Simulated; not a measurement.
**CaF₂: from supercell energies to defect levels (Pb on the Ca site)**

Method: DFT PBE, scalar-relativistic, plane waves, PAW. Settings: 420 eV cutoff, 2×2×2 k-mesh, Gaussian smearing of 0.01 eV, collinear spin in charge +1 alone.

Host crystal, relaxed:

```xyz
3
Lattice="0.0000 2.7559 2.7559 2.7559 0.0000 2.7559 2.7559 2.7559 0.0000" Properties=species:S:1:pos:R:3 pbc="T T T"
Ca    0.0000    0.0000    0.0000
F     4.1338    4.1338    4.1338
F     1.3779    1.3779    1.3779
```

The Pb on the Ca site was set at (0.000, 0.000, 0.000) of the host cell, in a supercell of 24 sites (335 Å³), relaxed at fixed cell in each charge q, from a start with the atoms near it displaced at random. The host's Kohn–Sham gap is 7.14 eV and its static dielectric constant 8.7 (mean). For each charge: the supercell's free energy over the neutral one with q electrons exchanged at the valence band top, F(q) − F(0) + qE_v; the image-charge term; and the term that aligns the potential far from the defect with the host's.

Spin-orbit coupling is left out, which matters for the bands and energies of heavy elements.

| q | F(q) − F(0) + qE_v (eV) | image charge (eV) | alignment (eV) |
| --- | --- | --- | --- |
| +2 | -4.320 | 1.369 | 0.754 |
| +1 | -1.897 | 0.342 | 0.457 |
| 0 | 0.000 | 0.000 | 0.000 |

Problem. Add the terms and find the levels between neighbouring charges, ε(q/q′) = [A(q′) − A(q)]/(q − q′), with and without the two corrections.

Solution. A(q): -2.196 eV for +2, -1.097 eV for +1, 0.000 eV for 0.
```tsv
level	corrected (eV over E_v)	uncorrected (eV)
(+2/+1)	1.10	2.42
(+1/0)	1.10	1.90
```

As a check, a point charge in a simple cubic cell of this volume has q²αe²/(2εL) = 0.336 q² eV (e² = 14.40 eV Å, α = 2.837, L = 6.94 Å); the shape of the real cell can change it somewhat. The term grows as q², so it pushes donor levels down and acceptor levels up. The program doubts the alignment for q = +2, +1, so levels beside it are uncertain by about that term.

Problem. Which of these charges is lowest with the Fermi level at the valence band top, at mid-gap and at the conduction band bottom?

Solution. The line A(q) + qE_F that lies lowest gives the charge: +2 at E_F = 0.00 eV, 0 at E_F = 3.57 eV, 0 at E_F = 7.14 eV. Charges beyond those computed could lie lower near the band edges.

Problem. The neutral defect forms at 5.01 eV with atoms taken from and returned to the elements. What are the formation energies at those three Fermi levels, and what share of sites would hold the defect at 1200 K with E_F at mid-gap, if the host still stood at that temperature?

Solution. E_f = E_f(0) + A(q) + qE_F = 2.81, 5.01, 5.01 eV. In the dilute limit the share is exp(−E_f/k_BT) = exp(−5.008/0.1034) = 9.3×10⁻²², leaving out degeneracy and vibrational entropy. Both elements stand at their elemental potentials, a limit that the host or competing compounds often put out of reach. The small cell and the narrow Kohn–Sham gap leave errors of tenths of an eV or more, which change the share by orders of magnitude.

Run times: 7 of the runs behind this needed 3.5 to 74 s of wall time each (median 4.6 s), on 1 to 4 threads of Arm Neoverse V1 or Intel Xeon Platinum 8259CL (Skylake/Cascade Lake), where recorded. For example: PBE single point, 4.6 s on 4 threads; PBE relaxation (3 runs), 27 to 74 s each on 4 threads. Launch command of the longest: `dft run input.yaml --threads 4 --pin off --max-ram 10240MiB --backend cpu --events-out ev --progress --plain --runs-dir out`. This isn't a like-for-like benchmark. Some machines were shared, and the program was a development build.
